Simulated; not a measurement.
# LuH2 under changes of volume

One of the cells (10.624 Å³/atom); the others are scaled copies at fixed shape and fractional positions:

```
Lu H
1.0
     0.00000    2.51650    2.51650
     2.51650    0.00000    2.51650
     2.51650    2.51650    0.00000
Lu H
1 2
Direct
  0.00000 0.00000 0.00000
  0.75000 0.75000 0.75000
  0.25000 0.25000 0.25000
```

- Program: an electronic-structure code
- Functional: PBE
- Potentials or basis: all-electron LAPW, scalar-relativistic
- Cutoff: 259 eV (chosen from the basis error)
- Basis error allowed: 0.001 eV/atom
- k mesh: 9 × 9 × 9
- Occupations: fermi-dirac, width 0.05 eV
- Spin: no spin polarisation

| volume (Å³/atom) | energy over the lowest point (meV/atom) | pressure (GPa) |
| --- | --- | --- |
| 9.987 | 8.86 | 5.5 |
| 10.199 | 3.14 | 3.2 |
| 10.412 | 0.28 | 1.2 |
| 10.624 | 0.00 | -0.7 |
| 10.837 | 2.06 | -2.4 |
| 11.049 | 6.26 | -3.9 |
| 11.262 | ? | ? |

Problem. What does the run at 11.262 Å³/atom give?

Solution. Energy over the lowest point 12.39 meV/atom; pressure -5.3 GPa.

Worked out: A Birch-Murnaghan fit of order 3 (a polynomial in V^(-2/3)) to the other rows has its minimum at 10.54 Å³/atom with B0 = V·E''(V) = 91 GPa and B' = 3.8. It gives 12.40 meV/atom at 11.262 Å³/atom, against the run's 12.39, and -dE/dV = -5.3 GPa, against -5.3.

Energies are extrapolated to zero smearing.

The runs don't all hold the same shells in valence.

Time and hardware: 7 timed runs behind this (PBE single point; inputs of 3 atoms) needed 3.7 to 4.2 s of wall time each (median 3.9 s), on 2 threads of Arm Neoverse V2. Launch command: `dft run input.yaml --threads 2 --pin off --max-ram 6144MiB --backend cpu --events-out ev --progress --plain --runs-dir out`. The hosts were shared with other jobs. The program was a development build.
